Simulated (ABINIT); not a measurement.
# YN (F-43m) in ABINIT: further runs

The runs below take YN through single point, with SCAN, revPBE, PW91, WC.

All numbers are computed with ABINIT 10.8.3 (patched build); they aren't measurements. Logs are shortened: lines on timing, memory, paths and dates and some standing lists are left out, and cuts for length are marked. The log counts tension as positive stress, the text compression.

### Step 1. The crystal as given

The structure is cubic, space group F-43m (No. 216). The conventional cell has a = 5.296 Å, b = 5.296 Å, c = 5.296 Å, α = 90.00°, β = 90.00°, γ = 90.00°. Y (site symmetry -43m) has 4 N at 2.29 Å as nearest neighbours. N (site symmetry -43m) is surrounded by 4 Y at 2.29 Å.

The cell comes from a database or a generator and needn't be the stable form of this composition.

### Step 2. Single point, SCAN

Input file run.abi:

```
pp_dirpath "./"
pseudos "Y.GGA_PBE-JTH.xml, N.GGA_PBE-JTH.xml"

acell 3*1.0 Angstrom
rprim
     0.0000000000     2.6479930000     2.6479930000
     2.6479930000     0.0000000000     2.6479930000
     2.6479930000     2.6479930000     0.0000000000
ntypat 2
znucl 39 7
natom 2
typat 1 2
xred
     0.0000000000     0.0000000000     0.0000000000
     0.2500000000     0.2500000000     0.2500000000

ecut 31.0
pawecutdg 53.0

kptopt 1
ngkpt 9 9 9
nshiftk 1
shiftk 0.0 0.0 0.0

ixc -263267
usekden 1
pawxcdev 0

nband 12
occopt 3
tsmear 0.05 eV

nstep 100
tolvrs 1.0e-7

iomode 3
prtwf 0
prtden 0
prteig 0
prtebands 0
enunit 2
```

Potentials or basis: JTH PAW PBE v2.0.

Command:

```console
abinit run.abi > log 2>&1
```

run.abo:

```text
.Version 10.8.3 of ABINIT
 Symmetries : space group F-4 3 m (#216); Bravais cF (face-center cubic)
================================================================================
 Values of the parameters that define the memory need of the present run
     intxc =       0    ionmov =       0      iscf =      17    lmnmax =      18
     lnmax =       6     mgfft =      36  mpssoang =       3    mqgrid =    3001
     natom =       2  nloc_mem =       2    nspden =       1   nspinor =       1
    nsppol =       1      nsym =      24    n1xccc =       1    ntypat =       2
    occopt =       3   xclevel =       2
       mpw =        2081          nfft =       46656          nkpt =          35
 PAW method is used; the additional fine FFT grid is defined by:
   mgfftf=        48    nfftf =    110592
================================================================================
================================================================================

--------------------------------------------------------------------------------
------------- Echo of variables that govern the present computation ------------
--------------------------------------------------------------------------------
 -outvars: echo values of preprocessed input variables --------
            acell      1.8897261259E+00  1.8897261259E+00  1.8897261259E+00 Bohr
              amu      8.89058500E+01  1.40067400E+01
             ecut      3.10000000E+01 Hartree
           enunit           2
              ixc     -263267
         kptrlatt        9    0    0      0    9    0      0    0    9
          kptrlen      6.36902872E+01
            natom           2
            nband          12
            ngfft          36      36      36
          ngfftdg          48      48      48
             nkpt          35
            nstep         100
             nsym          24
           ntypat           2
           occopt           3
        pawecutdg      5.30000000E+01 Hartree
         pawxcdev           0
           prtden           0
        prtebands           0
           prteig           0
          prtkden           1
            prtwf           0
            rprim      0.0000000000E+00  2.6479930000E+00  2.6479930000E+00
                       2.6479930000E+00  0.0000000000E+00  2.6479930000E+00
                       2.6479930000E+00  2.6479930000E+00  0.0000000000E+00
          spgroup         216
           tolvrs      1.00000000E-07
           tsmear      1.83746611E-03 Hartree
            typat      1  2
          usekden           1
           useylm           1
           xangst      0.0000000000E+00  0.0000000000E+00  0.0000000000E+00
                       1.3239965000E+00  1.3239965000E+00  1.3239965000E+00
            xcart      0.0000000000E+00  0.0000000000E+00  0.0000000000E+00
                       2.5019907767E+00  2.5019907767E+00  2.5019907767E+00
             xred      0.0000000000E+00  0.0000000000E+00  0.0000000000E+00
                       2.5000000000E-01  2.5000000000E-01  2.5000000000E-01
            znucl       39.00000    7.00000

================================================================================

 chkinp: Checking input parameters for consistency.

================================================================================
== DATASET  1 ==================================================================

--- !DatasetInfo
iteration_state: {dtset: 1, }
dimensions: {natom: 2, nkpt: 35, mband: 12, nsppol: 1, nspinor: 1, nspden: 1, mpw: 2081, }
cutoff_energies: {ecut:  31.0, pawecutdg:  53.0, }
electrons: {nelect:   1.60000000E+01, charge:   0.00000000E+00, occopt:   3.00000000E+00, tsmear:   1.83746611E-03, }
meta: {optdriver: 0, ionmov: 0, optcell: 0, iscf: 17, paral_kgb: 0, }
...

 Real(R)+Recip(G) space primitive vectors, cartesian coordinates (Bohr,Bohr^-1):
 R(1)=  0.0000000  5.0039816  5.0039816  G(1)= -0.0999204  0.0999204  0.0999204
 R(2)=  5.0039816  0.0000000  5.0039816  G(2)=  0.0999204 -0.0999204  0.0999204
 R(3)=  5.0039816  5.0039816  0.0000000  G(3)=  0.0999204  0.0999204 -0.0999204
 Unit cell volume ucvol=  2.5059771E+02 bohr^3
 Angles (23,13,12)=  6.00000000E+01  6.00000000E+01  6.00000000E+01 degrees

 Coarse grid specifications (used for wave-functions):

 getcut: wavevector=  0.0000  0.0000  0.0000  ngfft=  36  36  36
         ecut(hartree)=     31.000   => boxcut(ratio)=   2.02967

 Fine grid specifications (used for densities):

 getcut: wavevector=  0.0000  0.0000  0.0000  ngfft=  48  48  48
         ecut(hartree)=     53.000   => boxcut(ratio)=   2.06970

--- Pseudopotential description ------------------------------------------------
- pspini: atom type   1  psp file is ./Y.GGA_PBE-JTH.xml
 Pseudopotential format is: paw10
 basis_size (lnmax)=  6 (lmn_size= 18), orbitals=   0   0   1   1   2   2
[... 51 lines left out ...]
  sigma(3 3)= -1.95047185E-05  sigma(2 1)=  0.00000000E+00

--- !ResultsGS
iteration_state: {dtset: 1, }
comment   : Summary of ground state results
lattice_vectors:
- [  0.0000000,   5.0039816,   5.0039816, ]
- [  5.0039816,   0.0000000,   5.0039816, ]
- [  5.0039816,   5.0039816,   0.0000000, ]
lattice_lengths: [   7.07670,    7.07670,    7.07670, ]
lattice_angles: [ 60.000,  60.000,  60.000, ] # degrees, (23, 13, 12)
lattice_volume:   2.5059771E+02
convergence: {deltae:  2.431E-09, res2:  8.945E-09, residm:  1.753E-04, diffor: null, }
etotal    :  -3.63411598E+01
entropy   :   0.00000000E+00
fermie    :   2.69420271E-01
cartesian_stress_tensor: # hartree/bohr^3
- [ -1.95047185E-05,   0.00000000E+00,   0.00000000E+00, ]
- [  0.00000000E+00,  -1.95047185E-05,   0.00000000E+00, ]
- [  0.00000000E+00,   0.00000000E+00,  -1.95047185E-05, ]
pressure_GPa:   5.7385E-01
xred      :
- [  0.0000E+00,   0.0000E+00,   0.0000E+00,  Y]
- [  2.5000E-01,   2.5000E-01,   2.5000E-01,  N]
cartesian_forces: # hartree/bohr
- [ -8.60960879E-28,   0.00000000E+00,   8.60960879E-28, ]
- [  8.60960879E-28,   0.00000000E+00,  -8.60960879E-28, ]
force_length_stats: {min:   1.21758255E-27, max:   1.21758255E-27, mean:   1.21758255E-27, }
...

 Integrated electronic density in atomic spheres:
 ------------------------------------------------
 Atom  Sphere_radius  Integrated_density
    1        2.22007          8.10663054
    2        1.20497          2.49011703

================================================================================

 ----iterations are completed or convergence reached----

 Mean square residual over all n,k,spin=   65.543E-08; max=  17.529E-05
 reduced coordinates (array xred) for    2 atoms
       0.000000000000      0.000000000000      0.000000000000
       0.250000000000      0.250000000000      0.250000000000
 rms dE/dt=  7.0353E-27; max dE/dt=  8.6165E-27; dE/dt below (all hartree)
    1       0.000000000000     -0.000000000000      0.000000000000
    2       0.000000000000     -0.000000000000     -0.000000000000

 cartesian coordinates (angstrom) at end:
    1      0.00000000000000     0.00000000000000     0.00000000000000
    2      1.32399650000000     1.32399650000000     1.32399650000000

 cartesian forces (hartree/bohr) at end:
    1     -0.00000000000000     0.00000000000000     0.00000000000000
    2      0.00000000000000     0.00000000000000    -0.00000000000000
 frms,max,avg= 7.0297161E-28 8.6096088E-28   0.000E+00  0.000E+00  0.000E+00 h/b

 cartesian forces (eV/Angstrom) at end:
    1     -0.00000000000000     0.00000000000000     0.00000000000000
    2      0.00000000000000     0.00000000000000    -0.00000000000000
 frms,max,avg= 3.6148254E-26 4.4272388E-26   0.000E+00  0.000E+00  0.000E+00 e/A
 length scales=  1.889726125908  1.889726125908  1.889726125908 bohr
              =  1.000000000000  1.000000000000  1.000000000000 angstroms
 Fermi (or HOMO) energy (hartree) =   0.26942   Average Vxc (hartree)=  -0.38742
 Eigenvalues (hartree) for nkpt=  35  k points:
 kpt#   1, nband= 12, wtk=  0.00137, kpt=  0.0000  0.0000  0.0000 (reduced coord)
  -1.31308   -0.54597   -0.54597   -0.54597   -0.23971    0.16749    0.16749    0.16749
   0.31086    0.44048    0.44048    0.55607
      occupation numbers for kpt#   1
   2.00000    2.00000    2.00000    2.00000    2.00000    2.00000    2.00000    2.00000
   0.00000    0.00000    0.00000    0.00000
 prteigrs : prtvol=0 or 1, do not print more k-points.

 Fermi (or HOMO) energy (eV) =   7.33130   Average Vxc (eV)= -10.54223
 Eigenvalues (   eV  ) for nkpt=  35  k points:
 kpt#   1, nband= 12, wtk=  0.00137, kpt=  0.0000  0.0000  0.0000 (reduced coord)
 -35.73075  -14.85658  -14.85658  -14.85658   -6.52274    4.55765    4.55765    4.55765
   8.45889   11.98605   11.98605   15.13141
 prteigrs : prtvol=0 or 1, do not print more k-points.

--- !EnergyTerms
iteration_state     : {dtset: 1, }
comment             : Components of total free energy in Hartree
kinetic             :  1.67441707678697E+01
hartree             :  9.74929121087567E+00
xc                  : -1.04665470816828E+01
Ewald energy        : -3.78500006170541E+01
psp_core            :  1.16051856322974E+00
local_psp           : -3.91715735635112E+01
PAW spherical_terms :  2.34929560209114E+01
internal            : -3.63411846993616E+01
'-kT*entropy'       : -8.25938889342645E-14
total_energy        : -3.63411846993617E+01
total_energy_eV     : -9.88894013490865E+02
...

--- !EnergyTermsDC
iteration_state     : {dtset: 1, }
comment             : '"Double-counting" decomposition of free energy'
band_energy         : -5.29516966064176E+00
Ewald energy        : -3.78500006170541E+01
psp_core            :  1.16051856322974E+00
xc_dc               : -8.86933236018820E+00
PAW spherical_terms :  1.45128242940255E+01
internal            : -3.63411597806288E+01
'-kT*entropy'       : -8.25938889342645E-14
total_energy_dc     : -3.63411597806289E+01
total_energy_dc_eV  : -9.88893335417603E+02
...

--- !EnergyTermsWithPAWCore
iteration_state     : {dtset: 1, }
comment             : 'Components of total free energy, including PAW core contributions'
Total energy        : -3.44097606875890E+03
Total energy DC     : -3.44097604384017E+03
Total energy (eV)   : -9.36337288701757E+04
Total energy DC (eV): -9.36337281921024E+04
...

 Cartesian components of stress tensor (hartree/bohr^3)
  sigma(1 1)= -1.95047185E-05  sigma(3 2)=  0.00000000E+00
  sigma(2 2)= -1.95047185E-05  sigma(3 1)=  0.00000000E+00
  sigma(3 3)= -1.95047185E-05  sigma(2 1)=  0.00000000E+00

-Cartesian components of stress tensor (GPa)         [Pressure=  5.7385E-01 GPa]
- sigma(1 1)= -5.73848632E-01  sigma(3 2)=  0.00000000E+00
- sigma(2 2)= -5.73848632E-01  sigma(3 1)=  0.00000000E+00
- sigma(3 3)= -5.73848632E-01  sigma(2 1)=  0.00000000E+00

== END DATASET(S) ==============================================================
================================================================================

 -outvars: echo values of variables after computation  --------
            acell      1.8897261259E+00  1.8897261259E+00  1.8897261259E+00 Bohr
           etotal     -3.6341159781E+01
            fcart     -8.6096087908E-28  0.0000000000E+00  8.6096087908E-28
                       8.6096087908E-28  0.0000000000E+00 -8.6096087908E-28
            rprim      0.0000000000E+00  2.6479930000E+00  2.6479930000E+00
                       2.6479930000E+00  0.0000000000E+00  2.6479930000E+00
                       2.6479930000E+00  2.6479930000E+00  0.0000000000E+00
           strten     -1.9504718549E-05 -1.9504718549E-05 -1.9504718549E-05
                       0.0000000000E+00  0.0000000000E+00  0.0000000000E+00
           xangst      0.0000000000E+00  0.0000000000E+00  0.0000000000E+00
                       1.3239965000E+00  1.3239965000E+00  1.3239965000E+00
             xred      0.0000000000E+00  0.0000000000E+00  0.0000000000E+00
                       2.5000000000E-01  2.5000000000E-01  2.5000000000E-01
 Calculation completed.
```

Run time: 87 s. Hardware: 1 thread of Arm Neoverse V2, shared host; peak memory 0.17 GiB.

What came out:

* Free energy: -988.8933 eV
* Pressure: 0.6 GPa
* Band gap on the k mesh: 2.44 eV, indirect (least direct gap 2.64 eV)
* Valence electrons inside the program's atomic spheres: Y 8.11; N 2.49

Caveat: totals of a meta-GGA on PAW files have another zero than those of a GGA; the PAW data sets were made with another functional, which shifts forces and pressure a little; an odd mesh through Γ misses points on the zone boundary, where band edges often lie. SCAN opens gaps a little over a GGA but as a rule still falls short of measured ones.

### Step 3. Single point, revPBE

run.abi: that of step 2 with these lines changed.

```diff
@@ -18,2 +18,3 @@
 pawecutdg 53.0
+pawxcdev 0
 
@@ -24,5 +25,3 @@
 
-ixc -263267
-usekden 1
-pawxcdev 0
+ixc 14
 
@@ -33,3 +32,3 @@
 nstep 100
-tolvrs 1.0e-7
+tolvrs 1.0e-9
```

Potentials or basis: JTH PAW PBE v2.0.

Command:

```console
abinit run.abi > log 2>&1
```

run.abo:

```text
.Version 10.8.3 of ABINIT
 Symmetries : space group F-4 3 m (#216); Bravais cF (face-center cubic)
================================================================================
 Values of the parameters that define the memory need of the present run
     intxc =       0    ionmov =       0      iscf =      17    lmnmax =      18
     lnmax =       6     mgfft =      36  mpssoang =       3    mqgrid =    3001
     natom =       2  nloc_mem =       2    nspden =       1   nspinor =       1
    nsppol =       1      nsym =      24    n1xccc =       1    ntypat =       2
    occopt =       3   xclevel =       2
       mpw =        2081          nfft =       46656          nkpt =          35
 PAW method is used; the additional fine FFT grid is defined by:
   mgfftf=        48    nfftf =    110592
================================================================================
================================================================================

--------------------------------------------------------------------------------
[... 250 lines left out ...]
- sigma(1 1)= -5.26345596E-01  sigma(3 2)=  0.00000000E+00
- sigma(2 2)= -5.26345596E-01  sigma(3 1)=  0.00000000E+00
- sigma(3 3)= -5.26345596E-01  sigma(2 1)=  0.00000000E+00

== END DATASET(S) ==============================================================
================================================================================

 -outvars: echo values of variables after computation  --------
            acell      1.8897261259E+00  1.8897261259E+00  1.8897261259E+00 Bohr
           etotal     -4.8770007698E+01
            fcart     -2.0178770603E-29 -1.6815642170E-29  3.3631284339E-29
                       2.0178770603E-29  1.6815642170E-29 -3.3631284339E-29
            rprim      0.0000000000E+00  2.6479930000E+00  2.6479930000E+00
                       2.6479930000E+00  0.0000000000E+00  2.6479930000E+00
                       2.6479930000E+00  2.6479930000E+00  0.0000000000E+00
           strten     -1.7890123178E-05 -1.7890123178E-05 -1.7890123178E-05
                       0.0000000000E+00  0.0000000000E+00  0.0000000000E+00
           xangst      0.0000000000E+00  0.0000000000E+00  0.0000000000E+00
                       1.3239965000E+00  1.3239965000E+00  1.3239965000E+00
             xred      0.0000000000E+00  0.0000000000E+00  0.0000000000E+00
                       2.5000000000E-01  2.5000000000E-01  2.5000000000E-01
 Calculation completed.
```

It took 29 s on 1 thread of Arm Neoverse V2, shared host; peak memory 0.13 GiB.

What came out:

* Free energy: -1327.0995 eV
* Pressure: 0.5 GPa
* Band gap on the k mesh: 2.17 eV, indirect (least direct gap 2.39 eV)
* Valence electrons inside the program's atomic spheres: Y 8.13; N 2.49

Caveat: the PAW data sets were made with another functional, which shifts forces and pressure a little; an odd mesh through Γ misses points on the zone boundary, where band edges often lie. As with any semilocal functional, this revPBE gap is likely too small.

(Continued in part 2 of 2.)
